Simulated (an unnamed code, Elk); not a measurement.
Do two all-electron codes agree on CsBr?

```
CELL_PARAMETERS angstrom
4.28600 0.00000 0.00000
0.00000 4.28600 0.00000
0.00000 0.00000 4.28600
ATOMIC_POSITIONS crystal
Cs 0.00000 0.00000 0.00000
Br 0.50000 0.50000 0.50000
```

Atom numbers follow the list: Cs1, Br2.

The cell is COD entry 9008788, as deposited and not checked against the literature; nothing was relaxed. It is an old determination, and later ones may differ.

No spin–orbit coupling, which matters for the heavy atoms here.

All numbers are computed: DFT, PBE, all-electron LAPW, scalar-relativistic (unnamed code); DFT, PBE, all-electron APW+lo, Dirac cores, scalar-relativistic bands (Elk 11.2.3 with local patches).

For LAPW: a Γ-centred 6×6×6 k mesh, Fermi–Dirac smearing of 0.03 eV, basis error target 0.25 meV/atom, no spin polarisation. Elk uses a Γ-centred 6×6×6 k mesh, Fermi–Dirac smearing of 0.0272 eV, R·Kmax = 8 on the mean sphere radius, lmax = 10; local orbitals for empty d or f shells were added to the species files.

Levels are in eV from the valence-band top of each run, named by the unnamed code's filling and matched by band index.

Q: Give the gap or its absence and band levels at some symmetry points as each program finds them.

A: Gap: 4.53 eV, direct at Γ.
```csv
quantity,unnamed code,Elk,difference
band gap (eV),4.529,4.544,+0.015
"third empty level at Γ (0.000, 0.000, 0.000)",4.926,4.940,+0.014
"third level below zero at R (0.500, 0.500, 0.500)",-1.174,-1.173,+0.001
"third level below zero at X (0.000, 0.500, 0.000)",-1.321,-1.318,+0.003
"highest filled level at X (0.000, 0.500, 0.000)",-0.208,-0.208,0.000
"lowest empty level at X (0.000, 0.500, 0.000)",5.938,5.954,+0.016
"third empty level at X (0.000, 0.500, 0.000)",7.783,7.798,+0.015
```

Q: How closely do the listed levels (all under 8 eV) agree, and where least?

A: On average within 8 meV; the largest difference is 16 meV, for the lowest empty level at X (0.000, 0.500, 0.000). Mesh, smearing or basis can differ between the runs, so the differences give a measure of numerical error and don't rank the programs.

Wall-clock times with 2 atoms in the input: unnamed code, 17 s on one thread of Arm Neoverse V2. The hosts were shared with other jobs. The unnamed code was a development build.
